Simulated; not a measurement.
BaTiO3: Pb on a Ti site

Computed with a plane-wave PAW code (scalar-relativistic, PAW set soft_2): PBE, no spin polarisation, 420 eV cutoff, k-mesh 2×2×2 shifted by half a step.

The relaxed host crystal (Kohn–Sham gap 2.39 eV):

```xyz
5
Lattice="3.9725 0.0000 0.0000 0.0000 2.8904 2.9154 0.0000 -2.8904 2.9154" Properties=species:S:1:pos:R:3 pbc="T T T"
Ba    0.0000    0.0000    0.0483
Ti    1.9863    0.0000    3.0580
O     1.9863    1.3967    4.2655
O     1.9863   -1.3967    4.2655
O     0.0000    0.0000    2.8224
```

Supercell of 30 atoms, rows of the matrix [[1,-1,-1],[-1,-1,-1],[0,1,-2]] times the cell vectors; Pb on a Ti site at (0.500, 0.524, 0.524) in fractions of the cell above. Atoms are relaxed at the host's cell. The cell loses 1 of its 6 Ti, so this is a heavily doped crystal.

Distances from the Pb atom (Å), by shell of the perfect crystal:

| shell | perfect crystal | relaxed, charge 0 |
| --- | --- | --- |
| 2 O | 1.85 | 2.15 (2.13 to 2.16) |
| 2 O | 2.00 | 2.11 |
| 2 O | 2.27 | 2.21 |

```json
{"charge": "0", "gap of the cell on the mesh (eV)": "2.27", "carriers": "none in the bands"}
```

On this mesh the host's own supercell has a gap of 2.59 eV.

Formation energy of the neutral defect: 7.66 eV, taking atoms from and to the elements' standard states (no corrections for gases), so it belongs to those chemical potentials alone.

Relaxed cell at charge 0:

```
BaTiO3 Pb_Ti charge 0
1.0
     3.9725    0.0000   -5.8308
    -3.9725    0.0000   -5.8308
     0.0000    8.6713   -2.9154
Ba Pb Ti O
6 1 5 18
Direct
  0.3361 0.3281 0.6661
  0.1672 0.1612 0.3285
  0.9953 0.9954 0.0046
  0.8281 0.8361 0.6661
  0.6612 0.6672 0.3285
  0.4954 0.4953 0.0046
  0.8340 0.3340 0.6655
  0.6540 0.1540 0.3366
  0.4914 0.9914 0.9964
  0.3178 0.8178 0.6667
  0.1632 0.6632 0.3244
  0.9909 0.4909 0.0071
  0.6607 0.1607 0.8448
  0.5090 0.0090 0.4935
  0.3387 0.8387 0.1669
  0.1746 0.6746 0.8288
  0.0152 0.5152 0.4902
  0.8444 0.3444 0.1594
  0.7505 0.2505 0.4891
  0.5892 0.0892 0.1742
  0.4213 0.9213 0.8441
  0.2548 0.7548 0.5048
  0.0908 0.5908 0.1673
  0.9284 0.4284 0.8395
  0.5806 0.6102 0.6674
  0.4215 0.4261 0.3286
  0.2538 0.2557 0.0053
  0.1102 0.0806 0.6674
  0.9261 0.9215 0.3286
  0.7557 0.7538 0.0053
```

Caveats: semilocal functionals make gaps too small, which shifts levels too; small supercell, so energies and levels can be off by tenths of an eV; the atoms kept the symmetry of the start, so a distorted state could lie lower.

Time and hardware: 4 of the runs behind this (inputs of 5 to 30 atoms) took 2.4 to 24 s of wall time each, on 8 threads of Intel Xeon 6975P-C (Granite Rapids). Among them: PBE single point (30 atoms), 2.6 s; PBE cell relaxation (5 atoms), 8.3 s; PBE relaxation (30 atoms), 24 s. Launch command: `dft run input.yaml --threads 8 --pin off --max-ram 16384MiB --backend cpu --events-out ev --progress --plain --runs-dir out`. Each time covers all that its run computed. The machines were shared with other jobs. The program was a development build.
